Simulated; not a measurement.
Density of states of Co$_{3}$Sn$_{2}$S$_{2}$ (R-3m, a = 5.360 Å, b = 5.360 Å, c = 13.015 Å, α = 90.00°, β = 90.00°, γ = 120.00°), in states per eV and primitive cell, averaged over bins of 0.4 eV. Level of theory: DFT r2SCAN, scalar-relativistic, plane waves, PAW.

Settings: cutoff 500 eV, Γ-centred mesh 12×12×12 on the computed 7-atom cell, Gaussian smearing of 0.10 eV; collinear spin from starting moments 0.48 0.48 0.48 0 0 0 0 μB.

The cell is relaxed at this level. The states (both spins) are summed by tetrahedra on a 18×18×18 mesh at the self-consistent density. Energies are bin centres; the table starts no lower than −8 eV and ends at 6 eV, or lower where the solved bands end.

It is a metal at this level.

```
E − E_F (eV) total Co 3d down Co 3d up S 3p up S 3p down Sn 5p up Sn 5p down Sn 5s up Co 4s up Co 4s down
       -7.85   0.75        0.03      0.04     0.09       0.07      0.05        0.04      0.21      0.02        0.01
       -7.45   0.48        0.03      0.03     0.07       0.07      0.03        0.04      0.09      0.01        0.01
       -7.05   1.58        0.10      0.11     0.38       0.37      0.16        0.17      0.06      0.06        0.06
       -6.65   3.31        0.23      0.29     0.88       0.83      0.29        0.30      0.08      0.11        0.10
       -6.25   3.14        0.27      0.33     0.77       0.77      0.20        0.22      0.15      0.09        0.09
       -5.85   2.95        0.26      0.30     0.70       0.75      0.20        0.23      0.10      0.09        0.10
       -5.45   4.08        0.38      0.48     0.93       0.90      0.27        0.28      0.20      0.12        0.12
       -5.05   3.68        0.43      0.54     0.86       0.86      0.19        0.20      0.15      0.07        0.07
       -4.65   4.12        0.54      0.70     1.08       1.04      0.13        0.14      0.11      0.05        0.05
       -4.25   6.69        0.84      1.12     1.86       1.85      0.26        0.26      0.09      0.05        0.05
       -3.85   3.15        0.64      0.62     0.40       0.82      0.21        0.21      0.05      0.03        0.03
       -3.45   3.00        0.60      1.21     0.11       0.12      0.43        0.30      0.04      0.05        0.03
       -3.05   7.97        1.77      3.35     0.13       0.15      1.04        1.22      0.02      0.05        0.05
       -2.65   5.82        1.10      3.01     0.14       0.14      0.65        0.54      0.02      0.01        0.03
       -2.25   6.25        2.53      2.56     0.17       0.12      0.23        0.35      0.02      0.02        0.04
       -1.85   8.42        3.39      3.55     0.30       0.18      0.24        0.36      0.02      0.05        0.03
       -1.45  10.62        3.89      5.31     0.42       0.27      0.14        0.24      0.02      0.02        0.04
       -1.05  12.07        5.90      4.66     0.43       0.38      0.17        0.19      0.04      0.02        0.02
       -0.65   7.89        4.80      1.69     0.14       0.35      0.18        0.33      0.06      0.01        0.02
       -0.25   2.60        0.44      1.41     0.21       0.07      0.17        0.12      0.10      0.01        0.00
        0.15   2.21        0.00      1.35     0.39       0.00      0.20        0.00      0.19      0.05        0.00
        0.55   3.42        1.65      0.60     0.24       0.26      0.17        0.08      0.14      0.03        0.01
        0.95   4.26        2.44      0.36     0.14       0.43      0.22        0.18      0.09      0.01        0.05
        1.35   2.14        0.62      0.35     0.16       0.15      0.34        0.20      0.06      0.01        0.01
        1.75   3.02        0.58      0.50     0.26       0.18      0.62        0.41      0.05      0.03        0.02
        2.15   3.59        0.68      0.44     0.29       0.28      0.68        0.65      0.04      0.03        0.03
        2.55   3.71        0.61      0.40     0.31       0.34      0.69        0.78      0.06      0.04        0.04
        2.95   2.48        0.36      0.18     0.16       0.24      0.48        0.59      0.06      0.03        0.03
        3.35   2.59        0.21      0.19     0.24       0.20      0.74        0.63      0.03      0.05        0.04
        3.75   4.02        0.36      0.28     0.33       0.36      1.04        1.10      0.04      0.07        0.07
        4.15   3.66        0.26      0.23     0.26       0.25      1.00        1.00      0.04      0.11        0.08
        4.55   2.59        0.21      0.16     0.15       0.18      0.65        0.69      0.02      0.13        0.11
        4.95   0.89        0.05      0.03     0.02       0.02      0.11        0.12      0.01      0.16        0.16
        5.35   1.30        0.04      0.03     0.04       0.04      0.10        0.09      0.02      0.29        0.28
        5.75   1.99        0.04      0.03     0.06       0.06      0.11        0.10      0.03      0.46        0.43
```

The columns after the total are the main Löwdin projections on the occupied valence shells of the potentials; 3 others are left out. The rest of the total lies in those, in shells that are empty in the free atom, which aren't projected, and between the atoms.

The state reached may not be the lowest one. Moments started parallel, and an antiferromagnetic order may lie lower.

Only this magnetic start was tried.

Cost: 1 run of about 7.5 core-minutes, on Intel Xeon 6975P-C (Granite Rapids) (shared hosts).